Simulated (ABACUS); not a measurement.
TmCd:

```
Tm Cd
1.0
     3.64500    0.00000    0.00000
     0.00000    3.64500    0.00000
     0.00000    0.00000    3.64500
Tm Cd
1 1
Direct
  0.50000 0.50000 0.50000
  0.00000 0.00000 0.00000
```

| Quantity | Value |
| --- | --- |
| Program | ABACUS 3.10.1 |
| Task | single point |
| Functional | PBE |
| Potentials or basis | PseudoDojo NC SR 0.4.1 PBE standard, lanthanides 3+ (f in core) |
| Cutoff | 1401 eV |
| Density cutoff | 5606 eV |
| Basis | plane waves |
| k mesh | 7 × 7 × 7 |
| Occupations | fermi-dirac, width 0.05 eV |
| Spin | collinear spin, ferromagnetic start |
| Starting moments | [1.0, 1.0] μB |

On this cell: largest force zero by symmetry; net moment 0.00 μB per cell; band gap on the k mesh none (metal or under the smearing width).

The same run follows on a disturbed copy (atoms moved at random, drawn with an rms of 0.05 Å):

```
CELL_PARAMETERS angstrom
3.64500 0.00000 0.00000
0.00000 3.64500 0.00000
0.00000 0.00000 3.64500
ATOMIC_POSITIONS crystal
Tm 0.49876 0.50913 0.51158
Cd 0.00445 0.00008 0.00447
```

What changes?

The energy (extrapolated to zero smearing) moves by +2.0 meV/atom; largest force 0.171 eV/Å; net moment 0.00 μB per cell; band gap on the k mesh none (metal or under the smearing width).

Forces in eV/Å, atoms in the order of the input:
```
Tm   0.076 -0.121 -0.095
Cd  -0.076  0.121  0.095
```

Caveats: the magnetic or orbital state may not be the lowest; all typed moments are zero, and the program then starts from 1 μB on every atom; spin-orbit coupling is left out, which moves the levels of the heavy elements; the 4f electrons are frozen in the core as for a trivalent ion, so they carry no moment and show no levels.

Timing: of two timed runs behind this (PBE single point; inputs of 2 atoms), the shorter needed 18 s of wall time and the longer 2.2 min, on 4 MPI ranks of Intel Xeon Platinum 8488C (Sapphire Rapids). Launch command: `OMP_NUM_THREADS=1 mpirun -np 4 abacus > log`. The hosts were shared, so the times are rough.
